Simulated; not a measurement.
The system is Ti2AlC.

```
Ti Al C
1.0
     3.05745    0.00000    0.00000
    -1.52872    2.64783    0.00000
     0.00000    0.00000   13.68598
Ti Al C
4 2 2
Cartesian
  0.0000 1.7652 5.6932
  1.5287 0.8826 12.5362
  1.5287 0.8826 7.9928
  0.0000 1.7652 1.1498
  1.5287 0.8826 3.4215
  0.0000 1.7652 10.2645
  0.0000 0.0000 6.8430
  0.0000 0.0000 0.0000
```

The cell comes from a database or a generator and needn't be the stable form of this composition.

Base run:

- Program: an electronic-structure code
- Functional: PBEsol
- Potentials or basis: built-in PAW
- Cutoff: 420 eV (not typed: the program's choice for these potentials)
- k mesh: 10 × 10 × 2
- Occupations: fermi-dirac, width 0.05 eV
- Spin: no spin polarisation
- Hubbard terms: Ti d U = 4 eV

Its results: band gap on the k mesh none (metal or under the smearing width); pressure 0.4 GPa; largest force 0.077 eV/Å.

The run is repeated on the same cell with these changes: hubbard terms from Ti d U = 4 eV to Ti d U = 5 eV. What comes out?

Band gap on the k mesh none (metal or under the smearing width); pressure 1.5 GPa; largest force 0.224 eV/Å.

Caveats: U without spin polarisation on a metal has little footing; the PAW data sets come from PBE, with cores solved anew for the run's functional, which leaves a small shift of forces and pressure; the U is typed as a test and isn't derived for this compound; the density of states is complete only up to the lowest level of the last band computed.

Run times: of two timed runs behind this (inputs of 8 atoms), the shorter needed 9.1 s of wall time and the longer 9.6 s, on 4 threads of Arm Neoverse V1. Launch command: `dft run input.yaml --threads 4 --pin off --max-ram 11264MiB --backend cpu --events-out ev --progress --plain --runs-dir out`. The hosts were shared with other jobs. The program was a development build.
